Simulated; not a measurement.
# Cu$_{3}$Sn: relaxed-ion elastic tensor

These are results of DFT PBE, scalar-relativistic, plane waves, PAW, not measurements. Settings: 420 eV plane-wave cutoff, Γ-centred 14×14×14 mesh, Fermi-Dirac smearing of 0.15 eV. No spin polarisation.

Equilibrium structure at this level:
```xyz
4
Lattice="0.0000 3.0846 3.0846 3.0846 0.0000 3.0846 3.0846 3.0846 0.0000" Properties=species:S:1:pos:R:3 pbc="T T T"
Cu    3.0846    3.0846    3.0846
Cu    4.6269    4.6269    4.6269
Cu    1.5423    1.5423    1.5423
Sn    0.0000    0.0000    0.0000
```

It was relaxed at this level from a Materials Project cell. In a metal, frequencies and elastic constants depend on the k mesh and the smearing, soft modes and shear constants most. Spin–orbit coupling is left out, which matters for heavy elements.

(1) Give the relaxed-ion elastic constants (GPa, Voigt order xx yy zz yz xz xy, on the Cartesian axes of the cell above).

(2) Is the crystal stable against homogeneous strain?

Answers

(1)
C11 = 103.3, C12 = 109.0, C13 = 109.0, C22 = 103.3, C23 = 109.0, C33 = 103.3, C44 = 55.9, C55 = 55.9, C66 = 55.9 GPa; the others vanish.

(2) Too close to call: the least eigenvalue is -5.6 GPa, within what the k mesh leaves open in a metal.

Time and hardware: the PBE elastic-constant run behind this (4 atoms in its input) took 3.8 min (wall time) on one thread of Intel Xeon 6975P-C (Granite Rapids), with a peak memory of 1.1 GiB. Command: `dft run input.yaml --threads 1 --pin off --max-ram 2560MiB --backend cpu --events-out ev --progress --plain --runs-dir out`. The host was shared with other jobs. The program was a development build.
